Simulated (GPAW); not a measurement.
## CsH in GPAW: convergence with plane-wave cutoff (eV)

Input of the first run (plane-wave cutoff (eV) 200); the others differ in this setting and in those tied to it:

The input run.py:

```python
from ase.dft.bandgap import bandgap
from ase.io import read, write
from ase.units import GPa
from gpaw import GPAW, PW

atoms = read('POSCAR')

calc = GPAW(mode=PW(200),
            xc='PBE',
            kpts={'size': (5, 5, 5), 'gamma': True},
            occupations={'name': 'fermi-dirac', 'width': 0.05},
            nbands=13,
            convergence={'density': 1e-05, 'energy': 1e-05},
            maxiter=100,
            txt='gpaw.txt')
atoms.calc = calc
energy = atoms.get_potential_energy()
forces = atoms.get_forces()
stress = atoms.get_stress()
calc.write('gs.gpw')
write('result.traj', atoms)
print(f'Energy: {energy:.6f} eV')
print('Forces (eV/A):')
print(forces.round(4))
print('Stress (GPa):', (stress / GPa).round(3))
print('Fermi level:', round(calc.get_fermi_level(), 4), 'eV')
print(f'Gap: {bandgap(calc)[0]:.4f} eV, direct: {bandgap(calc, direct=True)[0]:.4f} eV')
```

File POSCAR:

```
CsH
1.0
    0.0000000000      3.1880000000      3.1880000000
    3.1880000000      0.0000000000      3.1880000000
    3.1880000000      3.1880000000      0.0000000000
Cs H
1 1
Direct
   -0.0003570000      0.0031810000     -0.0028070000
    0.5010910000      0.5047440000      0.4956450000
```

Potentials or basis: GPAW PAW data sets (gpaw-data 1.2.1), pw.

Run with:

```sh
$ OMP_NUM_THREADS=1 python run.py
```

The cell isn't the ideal one: atoms moved at random, drawn with an rms of 0.02 Å.

Hardware: 1 thread of Arm Neoverse V1, on a shared host.

| plane-wave cutoff (eV) | energy less the tightest run, at zero smearing (meV/atom) | pressure (GPa) | gap on the mesh (eV) | SCF cycles | CPU time (s) | peak memory (GiB) |
| --- | --- | --- | --- | --- | --- | --- |
| 200 | 103.49 | -0.24 | 2.769 | 10 | 7.8 | 0.13 |
| 250 | 62.73 | -0.21 | 2.776 | 10 | 14 | 0.13 |
| 300 | 36.74 | -0.01 | 2.779 | 10 | 12 | 0.14 |
| 350 | 22.49 | 0.07 | 2.782 | 10 | 12 | 0.15 |
| 400 | 13.37 | 0.13 | 2.785 | 10 | 20 | 0.16 |
| 500 | 5.00 | 0.24 | 2.786 | 10 | 25 | 0.17 |
| 600 | 2.44 | 0.28 | 2.787 | 10 | 36 | 0.2 |
| 800 | 0.49 | 0.29 | 2.787 | 10 | 49 | 0.24 |
| 1000 | 0.00 | 0.30 | 2.787 | 10 | 77 | 0.3 |

Against the tightest run, the energy stays within 1 meV/atom from 800 on; the pressure stays within 0.1 GPa from 500 on; the gap on the mesh stays within 0.01 eV from 300 on. The tightest run that finished is the yardstick and may itself not be fully converged.

Caveat, for the tightest run too: the k mesh is coarse; spin-orbit coupling is left out, which moves the levels of the heavy elements; an odd mesh through Γ misses points on the zone boundary, where band edges often lie.
